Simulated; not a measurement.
## MoS2 — quadrupolar parameters

The cell is a computed structure from the Materials Project (it need not be an observed phase), ions relaxed with PBE at fixed cell.

```cif
data_MoS2
_symmetry_space_group_name_H-M 'P6_3/mmc'
_symmetry_Int_Tables_number 194
_cell_length_a 3.1854
_cell_length_b 3.1854
_cell_length_c 13.1784
_cell_angle_alpha 90.000
_cell_angle_beta 90.000
_cell_angle_gamma 120.000
loop_
_atom_site_label
_atom_site_type_symbol
_atom_site_symmetry_multiplicity
_atom_site_Wyckoff_symbol
_atom_site_fract_x
_atom_site_fract_y
_atom_site_fract_z
Mo Mo 2 b 0.0000 0.0000 0.2500
S S 4 f 0.3333 0.6667 0.3684
```

One atom of each set is listed.

Method: Kohn–Sham DFT, PBE, plane waves and PAW, scalar-relativistic, collinear spin, 420 eV cutoff, Γ-centred 11×11×3 k-points, Fermi–Dirac smearing 0.02 eV. Start moments as typed (μB): 2 on each Mo, none on the rest.

V_zz is the principal component of the electric field gradient with the largest magnitude, η = (V_xx − V_yy)/V_zz and C_Q = eQV_zz/h.

⁹⁵Mo: I = 5/2, Q = -22.00 mb; ³³S: I = 3/2, Q = -69.40 mb. Nuclear quadrupole moments: year-2017 set (Pyykkö).

| site | atoms | first shell | V_xx, V_yy, V_zz (10²¹ V/m²) | η | C_Q (MHz) |
| --- | --- | --- | --- | --- | --- |
| Mo | 2 | 6 S at 2.41 Å | 3.82, 3.82, -7.65 | 0.00 | 4.07 |
| S | 4 | 3 Mo at 2.41 Å | 2.80, 2.80, -5.59 | 0.00 | 9.39 |

An axis of threefold or higher order runs through Mo and S, so V_zz lies along it and η is zero.

Without spin–orbit coupling (the program notes it for Mo) the gradients can shift by some per cent, and by up to a factor of two, as the program warns. The start moments die out, and the run ends without spin.

The run behind this (6 atoms in its input) needed 20 s (wall time) on 4 threads of Intel Xeon Platinum 8259CL (Skylake/Cascade Lake), with a peak memory of 0.68 GiB. Command: `dft run input.yaml --threads 4 --pin off --max-ram 10240MiB --backend cpu --events-out ev --progress --plain --runs-dir out`. The host was shared, and the program was a development build.
